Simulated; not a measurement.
# SiO₂: an elastic constant from a strain scan

Method: DFT LDA, scalar-relativistic, plane waves, PAW. The runs took a 420 eV cutoff, a Γ-centred 6×6×6 mesh and Gaussian smearing (0.05 eV). No spin polarisation. Energies are free energies at this smearing, counted from the undisturbed cell; pressure is positive in compression.

The undisturbed cell (relaxed at this level; this form isn't the usual structure):

```xyz
9
Lattice="3.9621 2.2875 2.6065 -3.9621 2.2875 2.6065 0.0000 -4.5751 2.6065" Properties=species:S:1:pos:R:3 pbc="T T T"
Si    1.7066    0.0000    3.9097
Si   -0.8533    1.4779    3.9097
Si   -0.8533   -1.4779    3.9097
O    -1.5133    0.0000    3.9097
O     0.7566   -1.3105    3.9097
O     0.7566    1.3105    3.9097
O    -1.3213   -2.2865    2.6065
O     2.6408   -0.0010    2.6065
O    -1.3195    2.2875    2.6065
```

The cell is strained by ε times the Voigt pattern (0, 1, 0, 0, 0, 0) (xx, yy, zz, yz, xz, xy; engineering shear) with fractional coordinates fixed. The cell holds 9 atoms in V0 = 141.74 Å³. The stress column is τ = (1/V0) dE/dε, got from the stress tensor σ (compression positive) at each point as −det(1 + εP) σ : P(1 + εP)⁻¹, with P the pattern as a tensor.

| ε | ΔE (meV/atom) | τ (GPa) |
| --- | --- | --- |
| -0.0400 | 26.057 | -13.789 |
| -0.0300 | 14.360 | -10.025 |
| -0.0200 | 6.277 | -6.478 |
| -0.0100 | 1.543 | -3.136 |
| 0.0000 | 0.000 | 0.011 |
| 0.0100 | 1.524 | 2.973 |
| 0.0200 | 5.820 | 5.759 |
| 0.0300 | 12.791 | 8.377 |
| 0.0350 | 17.218 | 9.626 |
| 0.0400 | ? | ? |

**Question.** Which combination of elastic constants does this scan measure, and how large is it?

**Answer.** For small ε, τ = τ0 + Kε with K = pᵀCp, which for this pattern is C22 in the Cartesian frame shown. The parabola through τ at ε = -0.0100, 0 and 0.0100 has slope K = 305 GPa at zero. The energies per cell, E = NΔE, of the same two points give K = 2[E(ε₊)/ε₊ − E(ε₋)/ε₋]/[(ε₊ − ε₋)V0] = 312 GPa, in agreement. These are clamped-ion values.

**Question.** Predict the withheld row at ε = 0.0400 from the harmonic law, and compare.

**Answer.** ΔE = V0(τ0 ε + Kε²/2)/N = 24.066 meV/atom and τ = 12.23 GPa. The calculation gives 22.233 meV/atom and 10.84 GPa: the energy lies 8 % below the harmonic value, as bonds soften when stretched.

Forces appear on the atoms along this scan, and letting them relax would lower the energy and soften the response.

Timing: 10 of the runs behind this (LDA single point; inputs of 9 atoms) needed 7.4 to 21 s of wall time each (median 15 s), on 2 threads of Intel Xeon Platinum 8259CL (Skylake/Cascade Lake). Launch command: `dft run input.yaml --threads 2 --pin off --max-ram 5120MiB --backend cpu --events-out ev --progress --plain --runs-dir out`. The hosts were shared with other jobs. The program was a development build.
